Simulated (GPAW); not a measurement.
**VRu in GPAW: convergence with plane-wave cutoff (eV)**

The system is VRu.

```
Ru V
1.0
     2.99000    0.00000    0.00000
     0.00000    2.99000    0.00000
     0.00000    0.00000    2.99000
Ru V
1 1
Cartesian
  0.0000 0.0000 0.0000
  1.4950 1.4950 1.4950
```

- Program: GPAW 26.7.0
- Task: convergence study
- Functional: r2SCAN
- Potentials or basis: GPAW PAW data sets (gpaw-data 1.2.1)
- Cutoff: 200 eV
- Basis: pw
- k mesh: 7 × 7 × 7
- Occupations: fermi-dirac, width 0.05 eV
- Spin: collinear spin, ferromagnetic start
- Starting moments: [1.0, 2.0] μB

These are the settings of the first run; the series varies plane-wave cutoff (eV), with any setting tied to it.

Hardware: 1 thread of Arm Neoverse V2, with other jobs on the host.

```
plane-wave cutoff (eV)  energy less the tightest run, at zero smearing (meV/atom)  pressure (GPa)  largest site moment (μB)  SCF cycles  CPU time (s)  peak memory (GiB)
                   200                                                     749.77           -8.09                      0.87          15            22               0.29
                   250                                                     473.22           -4.56                      0.86          15            24               0.29
                   300                                                     260.64           -3.50                      0.88          15            25               0.29
                   350                                                     128.55           -0.85                      0.90          15            33                0.3
                   400                                                      58.16            1.57                      0.90          15            34                0.3
                   500                                                      10.46            3.96                      0.90          15            39               0.31
                   600                                                       2.02            4.49                      0.90          15            76               0.32
                   800                                                       0.26            4.63                      0.90          15            69               0.34
                  1000                                                       0.00            4.64                      0.90          15           150               0.37
```

Against the tightest run, the energy stays within 1 meV/atom from 800 on; the pressure stays within 0.1 GPa from 800 on; the largest site moment stays within 0.02 μB from 350 on. The tightest run that finished is the yardstick and may itself not be fully converged.

Caveat, for the tightest run too: the PAW data sets were made with another functional, which shifts forces and pressure a little.
